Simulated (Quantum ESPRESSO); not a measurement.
HgS: equation of state with PW86PBE

HgS:

```
CELL_PARAMETERS angstrom
0.00000 2.92585 2.92585
2.92585 0.00000 2.92585
2.92585 2.92585 0.00000
ATOMIC_POSITIONS crystal
Hg 0.00000 0.00000 0.00000
S 0.75000 0.75000 0.75000
```

Measurements of this composition are mostly on another form, of space group No. 152.

| Quantity | Value |
| --- | --- |
| Program | Quantum ESPRESSO 7.5 |
| Task | equation of state |
| Functional | PW86PBE |
| Potentials or basis | PseudoDojo 0.4.1 SR PBE standard |
| Cutoff | 898 eV |
| Density cutoff | 3592 eV |
| k mesh | 8 × 8 × 8 |
| Occupations | fermi-dirac, width 0.05 eV |
| Spin | no spin polarisation |

```json
{
  "Equilibrium volume": "28.07 Å³/atom (rough: see the caveat)",
  "Bulk modulus": "46 GPa (rough)"
}
```

Energy against volume, from the lowest point:
```
volume (Å³/atom)  energy (meV/atom)
          23.544             133.38
          24.045              98.11
          24.546              68.80
          25.047              44.85
          25.548              25.72
          26.049              10.91
          26.550               0.00
```

All runs of the series together: 3.1 min on 1 thread of AMD EPYC 7B13 (Zen 3) (shared host).

Caveat: the potentials were made for another functional, which shifts forces and pressure; the minimum lies near or beyond the end of the volumes run. Spin-orbit coupling is left out, which matters for the levels of Hg.
